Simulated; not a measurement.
FeSb:

```
CELL_PARAMETERS angstrom
4.06000 0.00000 0.00000
-2.03000 3.51606 0.00000
0.00000 0.00000 5.13000
ATOMIC_POSITIONS crystal
Sb 0.66667 0.33333 0.75000
Sb 0.33333 0.66667 0.25000
Fe 0.00000 0.00000 0.50000
Fe 0.00000 0.00000 0.00000
```

```yaml
Program: an electronic-structure code
Task: relaxation of cell and atoms
Functional: PBEsol
Dispersion: D4
Potentials_or_basis: built-in PAW
Cutoff: "420 eV (not typed: the program's choice for these potentials)"
k_mesh: 8 × 8 × 5
Occupations: fermi-dirac, width 0.05 eV
Spin: collinear spin, ferromagnetic start
Starting_moments: "[0.0, 0.0, 3.0, 3.0] μB"
```

At the start: volume 18.31 Å³/atom.

Task: How do energy, volume and symmetry change on relaxing?

Result: It ends after 7 steps and the volume is 16.38 Å³/atom (-10.5 %); space group P6_3/mmc (No. 194, to 0.05 Å); moment 2.19 μB per cell.

The path:
| step | energy change (eV) | largest force (eV/Å) | volume (Å³) |
| --- | --- | --- | --- |
| 1 | 0.0000 | 0.0000 | 73.23 |
| 2 | -0.2948 | 0.0000 | 63.29 |
| 3 | -0.3282 | 0.0000 | 66.29 |
| 4 | -0.3327 | 0.0000 | 65.51 |
| 5 | -0.3292 | 0.0000 | 65.51 |
| 6 | -0.3292 | 0.0000 | 65.54 |
| 7 | -0.3292 | 0.0000 | 65.54 |

Final structure:
```
CELL_PARAMETERS angstrom
3.92354 0.00000 0.00000
-1.96177 3.39789 0.00000
0.00000 0.00000 4.91579
ATOMIC_POSITIONS crystal
Sb 0.66667 0.33333 0.75000
Sb 0.33333 0.66667 0.25000
Fe 0.00000 0.00000 0.50000
Fe 0.00000 0.00000 0.00000
```

Caveat: the plane-wave basis is chosen anew once the cell has moved, so the energies of steps on either side of that aren't comparable; the volume moved by -11 % from the deposited cell, more than functionals usually miss; only a ferromagnetic start was run, and an antiferromagnetic order may lie lower in energy; the PAW data sets come from PBE, with cores solved anew for the run's functional, which leaves a small shift of forces and pressure.

Cost: the PBEsol+D4 cell relaxation behind this (4 atoms in its input) needed 29 s (wall time) on 2 threads of Intel Xeon Platinum 8375C (Ice Lake), with a peak memory of 0.54 GiB. Launch command: `dft run input.yaml --threads 2 --pin off --max-ram 5632MiB --backend cpu --events-out ev --progress --plain --runs-dir out`. The host was shared with other jobs. The program was a development build.
